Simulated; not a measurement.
The cell is PbS (P6_3mc) from a database of computed structures; cell and atoms were relaxed with r2SCAN+rVV10. Space group P6_3mc (No. 186), hexagonal; a = 4.086 Å, c = 7.469 Å in the conventional setting, 27.00 Å³ an atom. Around Pb lie 6 S at 2.85–3.19 Å; around S lie 6 Pb at 2.85–3.19 Å.

```cif
data_structure
_symmetry_space_group_name_H-M 'P 1'
_symmetry_Int_Tables_number 1
_cell_length_a 4.0859
_cell_length_b 4.0859
_cell_length_c 7.4692
_cell_angle_alpha 90.000
_cell_angle_beta 90.000
_cell_angle_gamma 120.001
_cell_volume 107.99
loop_
_atom_site_label
_atom_site_type_symbol
_atom_site_fract_x
_atom_site_fract_y
_atom_site_fract_z
_atom_site_occupancy
Pb1 Pb 0.00000 0.00000 0.48292 1
Pb2 Pb 0.00000 0.00000 0.98292 1
S1 S 0.66667 0.33333 0.69628 1
S2 S 0.33333 0.66667 0.19628 1
```

3 runs of the program on this cell differ in the functional (and in the settings that go with it). Levels are in eV from each run's valence top; v1 is the last filled band, c1 the first empty one.

Run A, mean stress +1.0 GPa (compression positive):

| point | v5 | v3 | v1 | c1 | c2 | c3 |
| --- | --- | --- | --- | --- | --- | --- |
| Γ | -2.17 | -1.79 | -0.01 | 0.99 | 3.61 | 3.61 |
| M | -4.44 | -2.09 | -1.04 | 0.57 | 2.43 | 2.84 |
| K | -4.01 | -3.54 | -0.10 | 2.95 | 2.95 | 3.38 |

Run B, mean stress +0.8 GPa (compression positive):

| point | v5 | v3 | v1 | c1 | c2 | c3 |
| --- | --- | --- | --- | --- | --- | --- |
| Γ | -2.42 | -2.03 | 0.00 | 1.08 | 3.96 | 3.96 |
| M | -4.85 | -2.35 | -1.16 | 0.70 | 2.71 | 3.14 |
| K | -4.39 | -3.88 | -0.15 | 3.24 | 3.24 | 3.66 |

Run C, mean stress -2.6 GPa (compression positive):

| point | v5 | v3 | v1 | c1 | c2 | c3 |
| --- | --- | --- | --- | --- | --- | --- |
| Γ | -1.91 | -1.52 | -0.16 | 0.81 | 3.32 | 3.32 |
| M | -4.22 | -1.83 | -0.93 | 0.24 | 2.17 | 2.58 |
| K | -3.79 | -3.32 | 0.00 | 2.69 | 2.69 | 3.05 |

Problem. Match the runs to LDA, r2SCAN, HSE06.

Solution. A is r2SCAN, B is HSE06, C is LDA. In order of the gap: LDA 0.24, r2SCAN 0.57, HSE06 0.70 eV.

Spin-unpolarised throughout; all numbers are computed.

Spin-orbit coupling is left out; in compounds of Pb, Bi, Tl or Hg it can lower a gap by up to about 1 eV, split its edges or invert the bands.

The stress of a hybrid is loosely converged in these runs.

The meshes of the hybrids are coarse, so their gaps aren't converged to the digits shown.

Time and hardware: 6 timed runs behind this (inputs of 4 atoms) needed 19 s to 2.5 min of wall time each (median 43 s), on 2 threads of Arm Neoverse V1. Of these: LDA single point, 19 s; r2SCAN single point, 55 s; r2SCAN+rVV10 relaxation, 2.4 min; HSE06 single point, 2.5 min. Launch command: `dft run input.yaml --threads 2 --pin off --max-ram 2211MiB --backend cpu --events-out ev --progress --plain --runs-dir out`. The times give a sense of scale, and aren't a controlled comparison. The hosts were shared, and the program was a development build.
